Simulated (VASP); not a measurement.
# MnH2O2 (P-3m1) in VASP: notebook, part 2 of 2

VASP 6.6.1.

**3. Single point, PBE+U, collinear spin, typed start**

INCAR reads:

```
ALGO = Normal
EDIFF = 1E-6
ENCUT = 520
GGA = PE
ISIF = 2
ISMEAR = -1
ISPIN = 2
LASPH = True
LCHARG = True
LDAU = True
LDAUJ = 0 0 0
LDAUL = 2 -1 -1
LDAUPRINT = 1
LDAUTYPE = 2
LDAUU = 3.9 0 0
LELF = True
LMAXMIX = 4
LORBIT = 11
LREAL = False
LVHAR = True
LWAVE = False
MAGMOM = 7 0 0 0 0
NBANDS = 26
NELM = 150
NUPDOWN = 7.0
PREC = Accurate
SIGMA = 0.1
```

KPOINTS reads:

```
k-points
0
Gamma
  8 8 5
```

POSCAR reads:

```
MnH2O2
1.0
    3.2499988900      0.0000000000      0.0000000000
   -1.6249994500      2.8145816000      0.0000000000
    0.0000000000      0.0000000000      4.4800000000
Mn O H
1 2 2
Direct
    0.0000000000      0.0000000000      0.0000000000
    0.3333333300      0.6666666700      0.2260000000
    0.6666666700      0.3333333300      0.7740000000
    0.3333333300      0.6666666700      0.4460000000
    0.6666666700      0.3333333300      0.5540000000
```

Potentials or basis: VASP PAW PBE potentials, release 64 (Mn_pv, O, H).

Launch:

```
cat potpaw_PBE.64/Mn_pv/POTCAR potpaw_PBE.64/O/POTCAR potpaw_PBE.64/H/POTCAR > POTCAR
mpirun -np 1 vasp_std > vasp.out
```

OUTCAR:

```text
EDIFF = 1E-6
   ENCUT = 520
   GGA = PE
   ISIF = 2
   ISMEAR = -1
   ISPIN = 2
   LASPH = True
   LORBIT = 11
   LREAL = False
   NELM = 150
   NUPDOWN = 7.0
   PREC = Accurate

 ion  position               nearest neighbor table
   1  0.000  0.000  0.000-   2 2.13   3 2.13   3 2.13   2 2.13   3 2.13   2 2.13
   2  0.333  0.667  0.226-   4 0.99   1 2.13   1 2.13   1 2.13
   3  0.667  0.333  0.774-   5 0.99   1 2.13   1 2.13   1 2.13
   4  0.333  0.667  0.446-   2 0.99
   5  0.667  0.333  0.554-   3 0.99

  LATTYP: Found a hexagonal cell.
 ALAT       =     3.2499988900
 C/A-ratio  =     1.3784620093

  Lattice vectors:

 A1 = (   3.2499988900,   0.0000000000,   0.0000000000)
 A2 = (  -1.6249994500,   2.8145816000,   0.0000000000)
 A3 = (   0.0000000000,   0.0000000000,   4.4800000000)

Analysis of symmetry for initial positions (statically):
=====================================================================
 Subroutine PRICEL returns:
 Original cell was already a primitive cell.

 Routine SETGRP: Setting up the symmetry group for a
 hexagonal supercell.

 Subroutine GETGRP returns: Found 12 space group operations
 (whereof 12 operations were pure point group operations)
 out of a pool of 24 trial point group operations.

The static configuration has the point symmetry D_3d.

Analysis of symmetry for dynamics (positions and initial velocities):
=====================================================================
 Subroutine PRICEL returns:
 Original cell was already a primitive cell.

 Routine SETGRP: Setting up the symmetry group for a
 hexagonal supercell.

 Subroutine GETGRP returns: Found 12 space group operations
 (whereof 12 operations were pure point group operations)
 out of a pool of 24 trial point group operations.

The dynamic configuration has the point symmetry D_3d.
[... 197 lines left out ...]
  ext. energy  EPLUGINS =         0.00000000
  ---------------------------------------------------
  free energy    TOTEN  =       -22.52417069 eV

  energy without entropy =      -22.46162538  energy(sigma->0) =      -22.49289804

 E-fermi :   0.3470     XC(G=0): -10.7016

 val. band max:        9.3387228814   @ k =  -0.1250   0.5000   0.4000
 cond. band min:       0.3547835049   @ k =   0.3750  -0.0000   0.4000
 fundamental gap:     -8.9839393765
 Fermi energy:         9.4491535125

 spin component 1

 k-point     1 :       0.0000    0.0000    0.0000
  band No.  band energies     occupation
      1     -45.4179      1.00000
      2     -45.3668      1.00000
      3     -45.3668      1.00000
      4     -17.8320      1.00000
      5     -16.5071      1.00000
      6      -6.2118      1.00000
[... 1337 lines left out ...]
     24      21.8100      0.00000
     25      22.8601      0.00000

 [... further k-points ...]

 [bands above 25 left out]

------------------------ aborting loop because EDIFF is reached ----------------------------------------

  FORCE on cell =-STRESS in cart. coord.  units (eV):
  Direction    XX          YY          ZZ          XY          YZ          ZX
  --------------------------------------------------------------------------------------
  -------------------------------------------------------------------------------------
  Total        9.6709197      9.6709197     11.1165902     -0.0000000     -0.0000000     -0.0000000
  in kB      378.0970509    378.0970506    434.6173984     -0.0000007     -0.0000000     -0.0000000
  external PRESSURE =     396.9371666 kB  Pullay stress =       0.0000000 kB

 VOLUME and BASIS-vectors are now :
 -----------------------------------------------------------------------------
  energy-cutoff  :      520.00
  volume of cell :       40.98
      direct lattice vectors                 reciprocal lattice vectors
     3.249998890  0.000000000  0.000000000     0.307692413  0.177646298  0.000000000
    -1.624999450  2.814581600  0.000000000     0.000000000  0.355292595  0.000000000
     0.000000000  0.000000000  4.480000000     0.000000000  0.000000000  0.223214286

 POSITION                                       TOTAL-FORCE (eV/Angst)
 -----------------------------------------------------------------------------------
      0.00000      0.00000      0.00000         0.000000      0.000000      0.000000
     -0.00000      1.87639      1.01248        -0.000000      0.000000     -1.589716
      1.62500      0.93819      3.46752         0.000000     -0.000000      1.589716
     -0.00000      1.87639      1.99808         0.000000      0.000000      1.825001
      1.62500      0.93819      2.48192         0.000000     -0.000000     -1.825001
 -----------------------------------------------------------------------------------
    total drift:                                0.000000     -0.000000     -0.000000

  FREE ENERGIE OF THE ION-ELECTRON SYSTEM (eV)
  ---------------------------------------------------
  free  energy   TOTEN  =       -22.5241706892 eV

  energy  without entropy=      -22.4616253847  energy(sigma->0) =      -22.49289804

 total charge

# of ion       s       p       d       tot
------------------------------------------
    1        0.238   6.218   4.954  11.409
    2        1.607   3.453   0.000   5.060
    3        1.607   3.453   0.000   5.060
    4        0.591   0.133   0.000   0.724
    5        0.591   0.133   0.000   0.724
--------------------------------------------------
tot          4.635  13.388   4.954  22.978

 magnetization (x)

# of ion       s       p       d       tot
------------------------------------------
    1        0.058   0.074   4.611   4.742
    2        0.059   0.528   0.000   0.588
    3        0.059   0.528   0.000   0.588
    4        0.013   0.022   0.000   0.035
    5        0.013   0.022   0.000   0.035
--------------------------------------------------
tot          0.203   1.174   4.611   5.987
```

OSZICAR:

```text
N       E                     dE             d eps       ncg     rms          rms(c)
DAV:   1     0.261484372505E+03    0.26148E+03   -0.14812E+04  4186   0.115E+03
DAV:   2    -0.652157456441E+01   -0.26801E+03   -0.25401E+03  4588   0.343E+02
DAV:   3    -0.225650114991E+02   -0.16043E+02   -0.15828E+02  4714   0.900E+01
DAV:   4    -0.227332784569E+02   -0.16827E+00   -0.16814E+00  4548   0.967E+00
DAV:   5    -0.227350785021E+02   -0.18000E-02   -0.18000E-02  4696   0.978E-01    0.229E+01
DAV:   6    -0.219920469166E+02    0.74303E+00   -0.50256E+00  4964   0.211E+01    0.120E+01
DAV:   7    -0.224649154897E+02   -0.47287E+00   -0.10700E+00  4542   0.801E+00    0.916E+00
DAV:   8    -0.225177145075E+02   -0.52799E-01   -0.11547E-01  4702   0.273E+00    0.446E+00
DAV:   9    -0.225226012884E+02   -0.48868E-02   -0.24869E-02  4460   0.126E+00    0.109E+00
DAV:  10    -0.225242414222E+02   -0.16401E-02   -0.59670E-03  4594   0.801E-01    0.128E-01
DAV:  11    -0.225241396159E+02    0.10181E-03   -0.10354E-03  4460   0.213E-01    0.631E-02
DAV:  12    -0.225241635770E+02   -0.23961E-04   -0.10261E-04  4592   0.931E-02    0.234E-02
DAV:  13    -0.225241686118E+02   -0.50348E-05   -0.12580E-05  4470   0.285E-02    0.109E-02
DAV:  14    -0.225241701708E+02   -0.15591E-05   -0.23805E-06  4378   0.130E-02    0.548E-03
DAV:  15    -0.225241706892E+02   -0.51842E-06   -0.42931E-07  2630   0.476E-03
   1 F= -.22524171E+02 E0= -.22492898E+02  d E =-.625453E-01  mag=     7.0000
```

Run time: 40 s. Hardware: 1 thread of Intel Xeon Platinum 8488C (Sapphire Rapids), shared host; peak memory 0.21 GiB.

Results:

| Quantity | Value |
| --- | --- |
| Free energy | -22.5242 eV |
| Pressure | 39.7 GPa |
| Largest force | 1.825 eV/Å |
| Net moment | 7.00 μB per cell |
| Site moments | Mn +4.74; O +0.59; H +0.04 μB |
| Valence electrons inside the program's atomic spheres | Mn 11.41; O 5.06; H 0.72 |

Forces on the atoms (eV/Å):
```
Mn   0.000  0.000  0.000
O    0.000  0.000 -1.590
O    0.000  0.000  1.590
H    0.000  0.000  1.825
H    0.000  0.000 -1.825
```

Eigenvalues of the final occupation matrices:
```tsv
site	spin	trace	eigenvalues
site 1 d	1	4.80	0.94 0.94 0.94 0.99 0.99
site 1 d	2	0.18	0.01 0.01 0.01 0.07 0.07
```

Caveat: the pressure on the cell as given is tens of GPa; the total moment is fixed, so each spin has its own Fermi level; a cell with one magnetic atom can't hold antiferromagnetic order, which such compounds often take; forces of over 1 eV/Å show positions far from the minimum, so gaps and moduli don't describe the material at rest. The state reached can hang on the start; a lower one may exist.
